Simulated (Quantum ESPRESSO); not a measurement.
# ZnSe (Stilleite) (F-43m) in Quantum ESPRESSO: notebook, part 2 of 4

Quantum ESPRESSO 7.5. Earlier steps stand in the parts before.

## 3. Phonons and Raman activities, B86bPBE

File pw.in:

```
&CONTROL
  calculation = 'scf'
  prefix = 'pwscf'
  outdir = './tmp'
  pseudo_dir = './pseudo'
  tprnfor = .true.
  tstress = .true.
  disk_io = 'low'
/
&SYSTEM
  ibrav = 0
  nat = 2
  ntyp = 2
  ecutwfc = 36
  ecutrho = 216
  nbnd = 15
  input_dft = 'b86bpbe'
  occupations = 'smearing'
  smearing = 'fd'
  degauss = 0.00367493
/
&ELECTRONS
  conv_thr = 4d-10
  electron_maxstep = 120
  mixing_beta = 0.5
/
ATOMIC_SPECIES
Se    78.9710 Se.GGA_PBE-JTH.UPF
Zn    65.3800 Zn.GGA_PBE-JTH.UPF
CELL_PARAMETERS bohr
   0.0000000000    5.3551058920    5.3551058920
   5.3551058920    0.0000000000    5.3551058920
   5.3551058920    5.3551058920    0.0000000000
ATOMIC_POSITIONS bohr
Se     8.0326588379    8.0326588379    8.0326588379
Zn     0.0000000000    0.0000000000    0.0000000000
K_POINTS automatic
4 4 4 1 1 1
```

File relax.in:

```
&CONTROL
  calculation = 'vc-relax'
  prefix = 'pwscf'
  outdir = './tmp'
  pseudo_dir = './pseudo'
  tprnfor = .true.
  tstress = .true.
  disk_io = 'low'
  nstep = 40
  forc_conv_thr = 0.0001
  etot_conv_thr = 1d-06
/
&SYSTEM
  ibrav = 0
  nat = 2
  ntyp = 2
  ecutwfc = 36
  ecutrho = 216
  nbnd = 15
  input_dft = 'b86bpbe'
  occupations = 'smearing'
  smearing = 'fd'
  degauss = 0.00367493
/
&ELECTRONS
  conv_thr = 4d-10
  electron_maxstep = 120
  mixing_beta = 0.5
/
&IONS
  ion_dynamics = 'bfgs'
/
&CELL
  cell_dynamics = 'bfgs'
  press = 0
  press_conv_thr = 0.2
/
ATOMIC_SPECIES
Se    78.9710 Se.GGA_PBE-JTH.UPF
Zn    65.3800 Zn.GGA_PBE-JTH.UPF
CELL_PARAMETERS bohr
   0.0000000000    5.3551058920    5.3551058920
   5.3551058920    0.0000000000    5.3551058920
   5.3551058920    5.3551058920    0.0000000000
ATOMIC_POSITIONS bohr
Se     8.0326588379    8.0326588379    8.0326588379
Zn     0.0000000000    0.0000000000    0.0000000000
K_POINTS automatic
4 4 4 1 1 1
```

File scf2.in:

```
&CONTROL
  calculation = 'scf'
  prefix = 'pwscf'
  outdir = './tmp'
  pseudo_dir = './pseudo'
  tprnfor = .true.
  tstress = .true.
  disk_io = 'low'
/
&SYSTEM
  ibrav = 0
  nat = 2
  ntyp = 2
  ecutwfc = 36
  ecutrho = 216
  nbnd = 15
  input_dft = 'b86bpbe'
  occupations = 'fixed'
/
&ELECTRONS
  conv_thr = 1d-13
  electron_maxstep = 120
  mixing_beta = 0.5
  startingpot = 'file'
  startingwfc = 'file'
/
ATOMIC_SPECIES
Se    78.9710 Se.GGA_PBE-JTH.UPF
Zn    65.3800 Zn.GGA_PBE-JTH.UPF
CELL_PARAMETERS bohr
   0.0000000000    5.4275220747    5.4275220747
   5.4275220747    0.0000000000    5.4275220747
   5.4275220747    5.4275220747    0.0000000000
ATOMIC_POSITIONS bohr
Se     8.1412831120    8.1412831120    8.1412831120
Zn     0.0000000000    0.0000000000    0.0000000000
K_POINTS automatic
4 4 4 1 1 1
```

File ph.in:

```
raman of ZnSe
&INPUTPH
  prefix = 'pwscf'
  outdir = './tmp'
  tr2_ph = 1d-16
  fildyn = 'dyn'
  niter_ph = 60
  alpha_mix(1) = 0.7
  epsil = .true.
/
0.0000000000 0.0000000000 0.0000000000
```

File dynmat.in:

```
&INPUT
  fildyn = 'dyn'
  asr = 'crystal'
  lperm = .true.
  filout = 'dynmat.disp'
  fileig = 'dynmat.eig'
/
```

File dynmat_lo.in:

```
&INPUT
  fildyn = 'dyn'
  asr = 'crystal'
  filout = 'dynmat_lo.disp'
  fileig = 'dynmat_lo.eig'
  q(1) = 0
  q(2) = 0
  q(3) = 1
/
```

File scf_1x+.in:

```
&CONTROL
  calculation = 'scf'
  prefix = 'pwscf'
  outdir = './tmp'
  pseudo_dir = './pseudo'
  tprnfor = .true.
  disk_io = 'low'
/
&SYSTEM
  ibrav = 0
  nat = 2
  ntyp = 2
  ecutwfc = 36
  ecutrho = 216
  nbnd = 15
  input_dft = 'b86bpbe'
  occupations = 'fixed'
/
&ELECTRONS
  conv_thr = 1d-12
  electron_maxstep = 120
  mixing_beta = 0.5
/
ATOMIC_SPECIES
Se    78.9710 Se.GGA_PBE-JTH.UPF
Zn    65.3800 Zn.GGA_PBE-JTH.UPF
CELL_PARAMETERS bohr
   0.0000000000    5.4275220747    5.4275220747
   5.4275220747    0.0000000000    5.4275220747
   5.4275220747    5.4275220747    0.0000000000
ATOMIC_POSITIONS bohr
Se     8.1696290039    8.1412831120    8.1412831120
Zn     0.0000000000    0.0000000000    0.0000000000
K_POINTS automatic
4 4 4 1 1 1
```

File eps_1x+.in:

```
dielectric tensor, atom 1 moved
&INPUTPH
  prefix = 'pwscf'
  outdir = './tmp'
  tr2_ph = 1d-15
  epsil = .true.
  trans = .false.
  zeu = .false.
/
0.0 0.0 0.0
```

File scf_1x-.in:

```
&CONTROL
  calculation = 'scf'
  prefix = 'pwscf'
  outdir = './tmp'
  pseudo_dir = './pseudo'
  tprnfor = .true.
  disk_io = 'low'
/
&SYSTEM
  ibrav = 0
  nat = 2
  ntyp = 2
  ecutwfc = 36
  ecutrho = 216
  nbnd = 15
  input_dft = 'b86bpbe'
  occupations = 'fixed'
/
&ELECTRONS
  conv_thr = 1d-12
  electron_maxstep = 120
  mixing_beta = 0.5
/
ATOMIC_SPECIES
Se    78.9710 Se.GGA_PBE-JTH.UPF
Zn    65.3800 Zn.GGA_PBE-JTH.UPF
CELL_PARAMETERS bohr
   0.0000000000    5.4275220747    5.4275220747
   5.4275220747    0.0000000000    5.4275220747
   5.4275220747    5.4275220747    0.0000000000
ATOMIC_POSITIONS bohr
Se     8.1129372202    8.1412831120    8.1412831120
Zn     0.0000000000    0.0000000000    0.0000000000
K_POINTS automatic
4 4 4 1 1 1
```

File eps_1x-.in:

```
dielectric tensor, atom 1 moved
&INPUTPH
  prefix = 'pwscf'
  outdir = './tmp'
  tr2_ph = 1d-15
  epsil = .true.
  trans = .false.
  zeu = .false.
/
0.0 0.0 0.0
```

Potentials or basis: JTH 2.0 PBE.

On the command line:

```bash
> OMP_NUM_THREADS=1 pw.x -in pw.in > pw.out
> OMP_NUM_THREADS=1 pw.x -in relax.in > relax.out
> OMP_NUM_THREADS=1 pw.x -in scf2.in > scf2.out
> OMP_NUM_THREADS=1 ph.x -in ph.in > ph.out
> OMP_NUM_THREADS=1 dynmat.x -in dynmat.in > dynmat.out
> OMP_NUM_THREADS=1 dynmat.x -in dynmat_lo.in > dynmat_lo.out
> OMP_NUM_THREADS=1 pw.x -in scf_1x+.in > scf_1x+.out
> OMP_NUM_THREADS=1 ph.x -in eps_1x+.in > eps_1x+.out
> OMP_NUM_THREADS=1 pw.x -in scf_1x-.in > scf_1x-.out
> OMP_NUM_THREADS=1 ph.x -in eps_1x-.in > eps_1x-.out
> OMP_NUM_THREADS=1 pw.x -in scf_1y+.in > scf_1y+.out
> OMP_NUM_THREADS=1 ph.x -in eps_1y+.in > eps_1y+.out
> OMP_NUM_THREADS=1 pw.x -in scf_1y-.in > scf_1y-.out
> OMP_NUM_THREADS=1 ph.x -in eps_1y-.in > eps_1y-.out
> OMP_NUM_THREADS=1 pw.x -in scf_1z+.in > scf_1z+.out
> OMP_NUM_THREADS=1 ph.x -in eps_1z+.in > eps_1z+.out
> OMP_NUM_THREADS=1 pw.x -in scf_1z-.in > scf_1z-.out
> OMP_NUM_THREADS=1 ph.x -in eps_1z-.in > eps_1z-.out
```

pw.out:

```text
This program is part of the open-source Quantum ESPRESSO suite
     for quantum simulation of materials; please cite
         "P. Giannozzi et al., J. Phys.:Condens. Matter 21 395502 (2009);
         "P. Giannozzi et al., J. Phys.:Condens. Matter 29 465901 (2017);
         "P. Giannozzi et al., J. Chem. Phys. 152 154105 (2020);
     in publications or presentations arising from this work. More details at

     file Se.GGA_PBE-JTH.UPF: wavefunction(s)  0S 4P 0P renormalized
     file Zn.GGA_PBE-JTH.UPF: wavefunction(s)  0S 0P 0P 3D 0D renormalized

     IMPORTANT: XC functional enforced from input :
     Exchange-correlation= B86BPBE
                           (   1   4  22   4   0   0   0)
     Any further DFT definition will be discarded
     Please, verify this is what you really want

     Message from routine setup:
     using ibrav=0 with symmetry is DISCOURAGED, use correct ibrav instead

     G-vector sticks info
     --------------------
     sticks:   dense  smooth     PW     G-vecs:    dense   smooth      PW
     Sum         847     571    187                16457     8873    1591

     Using Slab Decomposition

     bravais-lattice index     =            0
     lattice parameter (alat)  =       7.5733  a.u.
     unit-cell volume          =     307.1384 (a.u.)^3
     number of atoms/cell      =            2
     number of atomic types    =            2
     number of electrons       =        18.00
     number of Kohn-Sham states=           15
     kinetic-energy cutoff     =      36.0000  Ry
     charge density cutoff     =     216.0000  Ry
[... 183 lines left out ...]
     5.9168   8.3373  11.8299  12.1427  12.1427  16.8257  16.9420

          k = 0.2652 0.2652-0.0884 (  1115 PWs)   bands (ev):

    -6.6659  -0.4121  -0.4082  -0.3611  -0.1266  -0.0944   2.4890   4.6006
     5.5420   9.5308  12.2828  12.6906  12.9569  15.8812  17.4921

          k =-0.2652-0.2652 0.4419 (  1119 PWs)   bands (ev):
[... 16 lines left out ...]
    -6.1813  -0.3780  -0.2939  -0.1816  -0.1044   0.1300   1.3934   3.1955
     4.0134  10.4469  11.6702  13.3718  15.1831  16.5477  19.3635

          k = 0.0884-0.2652 0.4419 (  1124 PWs)   bands (ev):

    -6.3873  -0.3882  -0.3577  -0.2255  -0.1019  -0.0501   1.7229   3.7997
     4.7874  10.3242  11.6429  12.7905  14.3446  16.5056  18.7496

          k =-0.6187 0.0884 0.0884 (  1119 PWs)   bands (ev):

    -6.1866  -0.4281  -0.2555  -0.2387  -0.0734   0.0475   1.4718   3.6031
     4.0538   9.4030  10.1861  15.4022  16.2320  17.2153  19.8207

          k = 0.2652 0.2652 0.2652 (  1125 PWs)   bands (ev):
[... 6 lines left out ...]
    -6.2631  -0.3843  -0.3284  -0.1480  -0.1080   0.0774   1.3242   3.2721
     4.7315  10.0176  12.2384  13.9981  14.2417  16.2734  17.3403

     the Fermi energy is     7.2351 ev

!    total energy              =    -434.82713844 Ry
     total all-electron energy =      -434.827138 Ry
     estimated scf accuracy    <          2.8E-10 Ry
     smearing contrib. (-TS)   =      -0.00000000 Ry
     internal energy E=F+TS    =    -434.82713844 Ry

     The total energy is F=E-TS. E is the sum of the following terms:
     one-electron contribution =     -90.62757721 Ry
     hartree contribution      =      44.35945543 Ry
     xc contribution           =     -27.50507910 Ry
     ewald contribution        =     -87.83710093 Ry
     one-center paw contrib.   =    -273.21683664 Ry

     convergence has been achieved in  10 iterations

     negative rho (up, down):  7.376E-04 0.000E+00

     Forces acting on atoms (cartesian axes, Ry/au):

     atom    1 type  1   force =    -0.00000000    0.00000000   -0.00000000
     atom    2 type  2   force =     0.00000000   -0.00000000    0.00000000

     Total force =     0.000000     Total SCF correction =     0.000000

     Computing stress (Cartesian axis) and pressure

     negative rho (up, down):  7.376E-04 0.000E+00
          total   stress  (Ry/bohr**3)                   (kbar)     P=       23.45
   0.00015940  -0.00000000  -0.00000000           23.45       -0.00       -0.00
  -0.00000000   0.00015940  -0.00000000           -0.00       23.45       -0.00
  -0.00000000  -0.00000000   0.00015940           -0.00       -0.00       23.45

=------------------------------------------------------------------------------=
   JOB DONE.
=------------------------------------------------------------------------------=
```

relax.out:

```text
This program is part of the open-source Quantum ESPRESSO suite
     for quantum simulation of materials; please cite
         "P. Giannozzi et al., J. Phys.:Condens. Matter 21 395502 (2009);
         "P. Giannozzi et al., J. Phys.:Condens. Matter 29 465901 (2017);
         "P. Giannozzi et al., J. Chem. Phys. 152 154105 (2020);
[... 503 lines left out ...]
  -0.00000000  -0.00000527  -0.00000000           -0.00       -0.78       -0.00
  -0.00000000  -0.00000000  -0.00000527           -0.00       -0.00       -0.78

=------------------------------------------------------------------------------=
   JOB DONE.
=------------------------------------------------------------------------------=
```

scf2.out:

```text
This program is part of the open-source Quantum ESPRESSO suite
     for quantum simulation of materials; please cite
         "P. Giannozzi et al., J. Phys.:Condens. Matter 21 395502 (2009);
         "P. Giannozzi et al., J. Phys.:Condens. Matter 29 465901 (2017);
         "P. Giannozzi et al., J. Chem. Phys. 152 154105 (2020);
[... 224 lines left out ...]
   0.00000000  -0.00000510  -0.00000000            0.00       -0.75       -0.00
  -0.00000000   0.00000000  -0.00000510           -0.00        0.00       -0.75

=------------------------------------------------------------------------------=
   JOB DONE.
=------------------------------------------------------------------------------=
```

Run time: 18 min. Hardware: 1 thread of Arm Neoverse V2, shared host; peak memory 0.11 GiB.

Results:

```yaml
Free_energy: -5916.1419 eV
Electronic_dielectric_tensor_diagonal: 7.45
Born_charges_mean_of_the_diagonal: Se -2.15; Zn +1.56 e
Highest_phonon_frequency_at_Γ_LO-TO_splitting_left_out: 196 cm⁻¹
Most_unstable_mode: 21i cm⁻¹
Static_dielectric_tensor_diagonal: 10.04
```

Phonon frequencies in cm⁻¹ (negative: imaginary):
| q point | frequencies |
| --- | --- |
| (0.000, 0.000, 0.000) | -21 -21 -21 196 196 196 |

Electronic dielectric tensor:
```
7.45 0.00 0.00
0.00 7.45 0.00
0.00 0.00 7.45
```

Born effective charge tensors (e):
atom 1, Se
```
-2.15  0.00  0.00
 0.00 -2.15  0.00
 0.00  0.00 -2.15
```
atom 2, Zn
```
1.56 0.00 0.00
0.00 1.56 0.00
0.00 0.00 1.56
```

Optical modes at Γ, degenerate ones joined, polar ones without the macroscopic field:
```
cm⁻¹  components  symmetry     active in  IR intensity, summed ((D/Å)²/amu)
 197           3        T2  IR and Raman                               6.66
```

Zone-centre frequencies without and with the macroscopic field along z (cm⁻¹):
```tsv
	optical modes in rising order
without	197 197 197
with the field	197 197 228
```

Static dielectric tensor, electrons and zone-centre modes:
```
10.04  0.00  0.00
 0.00 10.04  0.00
 0.00  0.00 10.04
```

Non-resonant Raman activities from finite differences of the dielectric tensor, degenerate modes summed:
| cm⁻¹ | modes | symmetry | activity (Å⁴/amu) |
| --- | --- | --- | --- |
| 197 | 3 | T2 | 0.3 |

Volume times the derivative of the susceptibility by an atom's move (Å²), components over 0.05:
```csv
atom,move,component,value
1 Se,x,yz,0.42
1 Se,y,xz,0.42
1 Se,z,xy,0.42
2 Zn,x,yz,-0.42
2 Zn,y,xz,-0.42
2 Zn,z,xy,-0.42
```

Caveat: the k mesh is coarse; the mesh is thin for the dielectric tensor, Born charges and intensities, which usually come out too large; the potentials were made for another functional, which shifts forces and pressure; the cutoff is too short for stress, so the log's stress isn't used; the cutoff is low for these files, which shifts pressure and relaxed volume; the cutoff lies well under what these potentials need, so the values aren't converged; the Born charges break their sum rule by 0.59 e, a sign of too thin a mesh.

(Part 2 of 4 ends here.)
